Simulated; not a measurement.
Input of a run:

input.yaml

```yaml
crystal:
  lattice:
    - [4.5349751342, -1.6622963567, 0.0]
    - [4.5349751342, 1.6622963567, 0.0]
    - [-3.7992658342, 0.0, 6.7533406346]
  atoms:
    - { symbol: Mo, position: [0.662025, 0.644121, 0.697311] }
    - { symbol: Mo, position: [0.344962, 0.349356, 0.302892] }
    - { symbol: As, position: [0.096403, 0.090745, 0.395953] }
    - { symbol: As, position: [0.905673, 0.902727, 0.605646] }
    - { symbol: As, position: [0.353238, 0.354847, 0.970733] }
    - { symbol: As, position: [0.654552, 0.623194, 0.030058] }
hamiltonian:
  xc: pbe
  pseudopotentials: { kind: paw }
kpoints:
  mp_grid: { grid: [9, 9, 4] }
scf:
  occupations: { method: fermi_dirac, width: 0.05 }
output:
  forces: true
  stress: true
  eigenvalues: true
  write_density: true
  write_potential: true
  elf: true
  volumetric_format: npy
```

Potentials or basis: built-in PAW.

Launch:

```console
$ dft run input.yaml --threads 2 --pin off --max-ram 5120MiB --backend cpu --events-out ev --progress --plain --runs-dir out
```

**Question.** Estimate the largest force.

**Answer.** 0.936 eV/Å.

**Question.** Estimate the band gap on the k mesh.

**Answer.** None (metal or under the smearing width).

**Question.** What does it give for the pressure?

**Answer.** 2.3 GPa.

Forces in eV/Å, atoms in the order of the input:
```
Mo  -0.164  0.271  0.881
Mo  -0.368 -0.338 -0.765
As   0.585  0.025 -0.182
As  -0.305 -0.090  0.083
As  -0.520 -0.191 -0.191
As   0.771  0.321  0.175
```

Cost: the PBE single point behind this (6 atoms in its input) took 50 s of wall time on 2 threads of Arm Neoverse V1, with a peak memory of 0.82 GiB. The host was shared, so the time is rough. The program was a development build.
